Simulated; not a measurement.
# Cu2Se under changes of volume

One of the cells (16.276 Å³/atom); the others are scaled copies at fixed shape and fractional positions:

```xyz
3
Lattice="0.0000 2.9010 2.9010 2.9010 0.0000 2.9010 2.9010 2.9010 0.0000" Properties=species:S:1:pos:R:3 pbc="T T T"
Se    0.0000    0.0000    0.0000
Cu    1.4505    1.4505    1.4505
Cu    4.3515    4.3515    4.3515
```

The cell comes from a database or a generator and needn't be the stable form of this composition.

* Program: an electronic-structure code
* Functional: PBE
* Potentials or basis: built-in PAW
* Cutoff: 420 eV (not typed: the program's choice for these potentials)
* k mesh: 8 × 8 × 8
* Occupations: fermi-dirac, width 0.05 eV
* Spin: no spin polarisation

```csv
volume (Å³/atom),energy over the lowest point (meV/atom),pressure (GPa)
15.300,28.03,7.8
15.625,14.65,5.4
15.951,5.84,3.3
16.276,1.11,1.4
16.602,0.00,-0.2
16.927,2.10,-1.7
17.253,?,?
```

**Question.** What does the run at 17.253 Å³/atom give?

**Answer.** Energy over the lowest point 7.06 meV/atom; pressure -3.1 GPa.

Worked out: A Birch-Murnaghan fit of order 3 (a polynomial in V^(-2/3)) to the other rows has its minimum at 16.55 Å³/atom with B0 = V·E''(V) = 82 GPa and B' = 5.0. It gives 7.06 meV/atom at 17.253 Å³/atom, against the run's 7.06, and -dE/dV = -3.1 GPa, against -3.1.

Energies are extrapolated to zero smearing.

Caveats: the run has no spin polarisation.

Run times: 7 timed runs behind this (PBE single point; inputs of 3 atoms) took 1.3 to 1.8 s of wall time each (median 1.3 s), on 2 threads of Arm Neoverse V2. Launch command: `dft run input.yaml --threads 2 --pin off --max-ram 5120MiB --backend cpu --events-out ev --progress --plain --runs-dir out`. The hosts were shared, so the times are rough. The program was a development build.
